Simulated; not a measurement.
**Ga2Cl6: crystal against free molecules**

Level of theory: DFT PBE+D3(BJ), scalar-relativistic, plane waves, PAW.

Plane waves to 420 eV, a k mesh through Γ of 4×4×4 on the computed 8-atom cell and Gaussian smearing (0.02 eV); no spin polarisation.

The relaxed primitive cell holds 1 Ga2Cl6 (symmetry kept; residual pressure 0.01 GPa). Each molecule is also computed alone in a box with 9 Å or more between images, first as cut from the crystal, then relaxed.

```
Ga Cl
1.0
     6.90192    0.00065    0.00199
     3.44896    6.03081    0.00367
     3.44666    1.90921    5.70277
Ga Cl
2 6
Direct
  0.65926 0.76695 0.91467
  0.34074 0.23305 0.08533
  0.26138 0.99974 0.00019
  0.73862 0.00026 0.99981
  0.30895 0.56579 0.81583
  0.69105 0.43421 0.18417
  0.17661 0.19983 0.44742
  0.82339 0.80017 0.55258
```

The lattice energy is -0.819 eV (-79.0 kJ/mol) a molecule against the relaxed free molecules, without zero-point or thermal terms. Free molecules keep the site symmetry that they have in the crystal, and one conformer stands for all of a formula. The molecules are strained by 0.011 eV each in the crystal, which takes 237.3 Å³ a molecule. The gap on the mesh is 4.01 eV in the crystal and 4.78 eV between the free molecule's highest filled and lowest empty level.

Cost: 3 runs of about 1.8 core-minutes in all, on Intel Xeon Platinum 8581C (Emerald Rapids) (shared hosts).